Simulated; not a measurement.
Input of a run:

File input.yaml:

```yaml
crystal:
  lattice:
    - [0.0, 2.995, 2.995]
    - [2.995, 0.0, 2.995]
    - [2.995, 2.995, 0.0]
  atoms:
    - { symbol: Bi, position: [0.0, 0.0, 0.0], spin: 0.5, spin_axis: [1.0, 0.0, 0.0] }
    - { symbol: Se, position: [0.5, 0.5, 0.5] }
kpoints:
  mp_grid: { grid: [6, 6, 6] }
  band_path:
    path:
      - [0.0, 0.0, 0.0]
      - [0.5, 0.0, 0.5]
      - [0.5, 0.25, 0.75]
      - [0.375, 0.375, 0.75]
      - [0.0, 0.0, 0.0]
      - [0.5, 0.5, 0.5]
      - [0.625, 0.25, 0.625]
      - [0.5, 0.25, 0.75]
    npoints: 12
scf:
  occupations: { method: gaussian, width: 0.1 }
hamiltonian:
  xc: rpbe
  pseudopotentials: { kind: all_electron, lapw: { basis_error: 0.0005 } }
magnetization:
  noncollinear: true
output:
  forces: true
  stress: true
  eigenvalues: true
  fatbands: true
  dos: { projected: true, de: 0.2, e_range: [-10, 6] }
  populations: true
```

Potentials or basis: all-electron LAPW, scalar-relativistic.

Launch:

```bash
$ dft run input.yaml --threads 1 --pin off --max-ram 2560MiB --backend cpu --events-out ev --progress --plain --runs-dir out
```

(1) What does it give for the Loewdin charges?

(2) Estimate the absolute moment.

(3) Predict the band gap along the path.

Answers

(1) Bi +0.33; Se -0.26 e.

(2) 0.00 μB per cell.

(3) none (metal or under the smearing width).

Caveat: spin-orbit coupling is left out, which moves the levels of the heavy elements; the starting moments weren't kept.

The run behind this (2 atoms in its input) took 3.2 min of wall time on one thread of Arm Neoverse V1, with a peak memory of 0.52 GiB. The host was shared, and the program was a development build.
